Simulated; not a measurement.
Input and command of a plane-wave DFT calculation:

```yaml
crystal:
  lattice:
    - [8.6961437644, 0.0, 0.0]
    - [0.0, 6.149102226, 0.0]
    - [0.0, 0.0, 25.2008078233]
  atoms:
    - { symbol: Al, position: [0.5, 0.75, 0.3174501411] }
    - { symbol: Al, position: [0.0, 0.75, 0.3174501411] }
    - { symbol: Sb, position: [0.25, 0.5, 0.3174501411] }
    - { symbol: Sb, position: [0.75, 0.5, 0.3174501411] }
    - { symbol: Al, position: [0.75, 0.25, 0.4037186431] }
    - { symbol: Al, position: [0.25, 0.25, 0.4037186431] }
    - { symbol: Sb, position: [0.5, 0.0, 0.4037186431] }
    - { symbol: Sb, position: [0.0, 0.0, 0.4037186431] }
    - { symbol: Al, position: [-0.0019725217, 0.7573233148, 0.4944755163] }
    - { symbol: Al, position: [0.501542535, 0.7572246031, 0.4942581132] }
    - { symbol: Sb, position: [0.7498454521, 0.5050879744, 0.4876735145] }
    - { symbol: Sb, position: [0.249831468, 0.5033384899, 0.4919525818] }
    - { symbol: Al, position: [0.2493849982, 0.1700733839, 0.5586263641] }
    - { symbol: Al, position: [0.7497807439, 0.2342334775, 0.5690127283] }
    - { symbol: Sb, position: [-0.0080570988, -0.0268331372, 0.5875774377] }
    - { symbol: Sb, position: [0.5073703233, -0.026573059, 0.5873116999] }
    - { symbol: O, position: [0.7489252067, 0.4703760277, 0.6245822004] }
    - { symbol: H, position: [0.8378443886, 0.5704876395, 0.621302461] }
    - { symbol: H, position: [0.6590678841, 0.5688658709, 0.6212038021] }
basis:
  ecutwfc: 420
kpoints:
  mp_grid: { grid: [2, 3, 1] }
hamiltonian:
  xc: pbe
  dispersion: d3bj
scf:
  occupations: { method: gaussian, width: 0.05 }
output:
  forces: true
  eigenvalues: true
  write_density: true
  volumetric_format: npy
efield:
  axis: 3
  dipole_correction: true
  ramp_width: 0.04
```

```bash
dft run input.yaml --threads 4 --pin off --max-ram 10240MiB --backend cpu --events-out ev --progress --plain --runs-dir out
```

Processor: Arm Neoverse V2, 4 threads, on a host shared with other jobs.

Q: Estimate time, memory and problem size.

A: About 19 s on 4 threads of Arm Neoverse V2 (shared host), peak memory 2.3 GiB. It solves 95 bands at 4 k points (the mesh reduced by the symmetry that the task leaves, which can be less than the crystal's) with about 26369 plane waves, in 10 SCF iterations.
